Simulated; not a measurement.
**Bi: the effect of functional**

Crystal: Bi.

```
Bi
1.0
    -1.98143    1.98143    1.98143
     1.98143   -1.98143    1.98143
     1.98143    1.98143   -1.98143
Bi
1
Cartesian
  0.0000 0.0000 0.0000
```

This isn't the form of Bi at room conditions, which is rhombohedral.

Alike in all runs:

| Quantity | Value |
| --- | --- |
| Program | unnamed code |
| Task | band structure |
| Potentials or basis | all-electron LAPW, scalar-relativistic |
| Basis error allowed | 0.001 eV/atom |
| k mesh | 9 × 9 × 9 |
| Occupations | fermi-dirac, width 0.05 eV |
| Spin | no spin polarisation |

```tsv
functional	cutoff	pressure (GPa)
PBEsol	159 eV (chosen from the basis error)	?
LDA	160 eV (chosen from the basis error)	-3.3
r2SCAN	159 eV (chosen from the basis error)	0.1
```

Q: What does the run with functional PBEsol give?

A: Pressure -2.0 GPa.

Run times: 3 timed runs behind this needed 11 to 16 s of wall time each, on one thread of Intel Xeon at 2.5 GHz (Skylake/Cascade Lake). The hosts were shared with other jobs. The program was a development build.
